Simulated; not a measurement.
# Notes on a calculation: Na3PaF8

**What was measured.** A measured cell of tetragonal Na3PaF8 (space group I4/mmm) at 100 K, from the Crystallography Open Database (2014, doi:10.1021/ic402877a), has a, c = 5.441, 10.848 Å and 13.38 Å³/atom.

The computed numbers are results of PBE, scalar-relativistic (no spin polarisation) in a plane-wave PAW code at 420 eV, 6×6×6 k-mesh, Gaussian smearing of 0.05 eV; PAW files: the program's generated set soft_2.

The chain of runs began from a cell as deposited in COD, expanded in volume.

Starting cell, 11 % over the database's volume:

```
Na Pa F
1.0
    -2.81787    2.81787    5.62753
     2.81787   -2.81787    5.62753
     2.81787    2.81787   -5.62753
Na Pa F
3 1 8
Direct
  0.75000 0.25000 0.50000
  0.25000 0.75000 0.50000
  0.50000 0.50000 0.00000
  0.00000 0.00000 0.00000
  0.34890 0.34890 0.47260
  0.34890 0.87630 0.00000
  0.87630 0.87630 0.52740
  0.87630 0.34890 0.00000
  0.65110 0.12370 0.00000
  0.65110 0.65110 0.52740
  0.12370 0.65110 0.00000
  0.12370 0.12370 0.47260
```

The first steps of the search for zero pressure:

| run | level | k-mesh | kind | V (Å³/atom) | P (GPa) | gap on the mesh (eV) |
| --- | --- | --- | --- | --- | --- | --- |
| 1 | PBE | 6×6×6 | fixed cell | 14.89 | -4.6 | 3.77 |

(1) At which volume does PBE reach zero pressure?

Answer:

(1) 14.10 Å³/atom, about 5.3 % under the start.

The steps that followed:

| run | level | k-mesh | kind | V (Å³/atom) | P (GPa) | E − E(final) (meV/atom) | gap on the mesh (eV) |
| --- | --- | --- | --- | --- | --- | --- | --- |
| 2 | PBE | 6×6×6 | shape and atoms relaxed, volume fixed | 14.89 | -2.0 | – | 4.17 |
| 3 | PBE | 6×6×6 | shape and atoms relaxed, volume fixed | 14.69 | -1.5 | – | 4.21 |
| 4 | PBE | 6×6×6 | shape and atoms relaxed, volume fixed | 14.21 | -0.3 | – | 4.24 |
| 5 | PBE | 6×6×6 | shape and atoms relaxed, volume fixed | 14.09 | 0.1 | – | 4.25 |
| 6 | PBE | 6×6×6 | shape and atoms relaxed, volume fixed | 14.09 | 0.1 | 0.0 | 4.25 |
| 7 | PBE | 6×6×6 | shape and atoms relaxed, volume fixed | 14.14 | -0.1 | 0.0 | 4.25 |
| 8 | PBE | 6×6×6 | shape and atoms relaxed, volume fixed | 14.10 | 0.0 | 0.0 | 4.25 |

The cell is relaxed to zero pressure at this level.

The final structure (symmetry read at 0.01 Å). The structure is tetragonal, space group I4/mmm (No. 139). The conventional cell has a = 5.539 Å, b = 5.539 Å, c = 11.034 Å, α = 90.00°, β = 90.00°, γ = 90.00°. Na (site symmetry -4m2) is surrounded by 8 F at 2.46 Å. Around Na (site symmetry 4/mmm) lie 8 F at 2.46 Å. Pa (site symmetry 4/mmm) is surrounded by 8 F at 2.22 Å. F (site symmetry m) has 1 Pa at 2.22 Å and 3 Na at 2.46 Å as nearest neighbours. (Neighbours are counted to 15 % beyond the shortest distance.)

At the final geometry the gap, band path included, is 4.25 eV. The equation of state gives B0 = 40 GPa and B0′ = 5.5. The elastic tensor is positive definite (smallest eigenvalue 11.8 GPa). Against the elements' standard states, run alike and uncorrected, the formation energy is -3.35 eV/atom. The runs in the table took roughly 12 core-minutes.

**Reading the result.**

Within 0.6 eV of the edges the projected states are 98 % F 2p at the top of the valence band and 91 % Pa 5f at the bottom of the conduction band. Crossing the gap moves an electron from the anion's filled p shell to the metal's empty orbitals, as in ionic insulators.

**Comparison.** The computed cell (5.539, 11.034 Å, 14.10 Å³/atom) differs from the database's by +5.4 % in volume, about +1.8 % in length. PBE usually overestimates volumes by a few per cent. Spin–orbit coupling, left out, also moves the volume of such heavy elements' compounds.

Scalar-relativistic only: spin–orbit splittings of the heavy atoms' levels are missing.
